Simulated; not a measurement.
HBr on several surfaces: where does it stick?

Plane-wave DFT, PBE+D3(BJ), scalar-relativistic PAW potentials, cutoff 420 eV, no spin-orbit coupling; no spin polarisation. One HBr on the relaxed slab of each surface, relaxed from 2 to 3 starts; the lowest end is kept. E_ads counts from the clean slab and the free molecule, negative is bound, no zero-point or thermal terms.

| surface | area per molecule (Å²) | slab thickness (Å) |
| --- | --- | --- |
| Ti (P6_3/mmc)(001), top plane Ti | 29 | 6.9 |
| ZrN (Fm-3m)(111), top plane Zr | 36 | 6.6 |
| BN (P6_3/mmc)(001), top plane BN | 49 | 3.3 |

Question: Order the surfaces by binding, and say what becomes of the molecule.

Answer:
```tsv
surface	E_ads (eV)	ends as	lowest atom over the slab (Å)
ZrN (Fm-3m)(111), top plane Zr	-4.62	Br + H	1.14
Ti (P6_3/mmc)(001), top plane Ti	-3.64	Br + H	-1.13
BN (P6_3/mmc)(001), top plane BN	-0.21	one piece	2.18
```

Question: What does that mean for selective growth or etching at 500 K?

Answer: Where it stays in one piece the residence time is τ = 10⁻¹³ s × exp(−E_ads/k_BT): BN (P6_3/mmc)(001), top plane BN 10^-11 s. Where it came apart without a barrier in the relaxation, the energy is that of a reaction, and the way back is recombination. The spread of 4.41 eV between the strongest and the weakest surface is 102 k_BT, which favours ZrN (Fm-3m)(111), top plane Zr. Selectivity in a process also hangs on barriers, coverage, defects and the groups that really cover the surface; few starts were tried, so lower ends can exist.

Slabs are thin, meshes coarse (errors of a tenth or two of an eV), and their faces ideal or simply closed, not reconstructed as in a reactor.

Cost: about 290 core-minutes for the runs cited, on Arm Neoverse V2, Intel Xeon Platinum 8259CL (Skylake/Cascade Lake), Arm Neoverse N1 (shared hosts).